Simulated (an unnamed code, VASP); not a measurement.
# TiTe2: VASP beside the unnamed code

```
Ti Te
1.0
     4.25966    0.00000    0.00000
    -2.12983    3.68898    0.00000
     0.00000    0.00000    5.30543
Ti Te
1 2
Direct
  0.00000 0.00000 0.00000
  0.33333 0.66667 0.33309
  0.66667 0.33333 0.66691
```

Alike in both runs: task single point; functional PBE; k mesh 6 × 6 × 4; occupations gaussian, width 0.1 eV; no spin polarisation.

|  | VASP | unnamed code |
| --- | --- | --- |
| version | VASP 6.6.1 | unnamed code |
| potentials or method | VASP PAW PBE potentials, release 64 (Ti_sv, Te) | scalar-relativistic, plane waves, PAW |
| plane-wave cutoff (eV) | 520 | 420 |
| valence electrons in the cell | 24 | 44 |

VASP gave:

```
gap on the k mesh at the Fermi level (eV)       : none
pressure (GPa)                                  : -1.0
largest component of the traceless stress (GPa) : 6.61
rms of the force components (eV/Å)              : 1.691
```

Question: Which values does the unnamed code return?

Answer: gap on the k mesh at the Fermi level (eV): none; pressure (GPa): -1.1; largest component of the traceless stress (GPa): 6.59; rms of the force components (eV/Å): 1.693.

Atom by atom the forces differ by 0.003 eV/Å (rms over components). A gap of «none» marks a metal or a gap that the smearing closes. The two sets of potentials don't hold the same shells in valence.

Caveats: forces of over 1 eV/Å show positions far from the minimum, so gaps and moduli don't describe the material at rest. The runs have no spin-orbit coupling, so splittings on Te are missing.

Run times:

|  | VASP | unnamed code |
| --- | --- | --- |
| wall time | not given | 3.8 s |
| run on | 1 core | 1 thread |
| processor | AMD EPYC 9R45 (Zen 5) | not recorded |
| launch command | `mpirun -np 1 vasp_std > vasp.out` | `dft run input.yaml --threads 1 --pin off --max-ram 1331MiB --backend cpu --events-out ev --progress --plain --runs-dir out` |

Each run was timed once on a shared host, so it is rough. A run may also have computed things that aren't shown. The unnamed code was a development build.
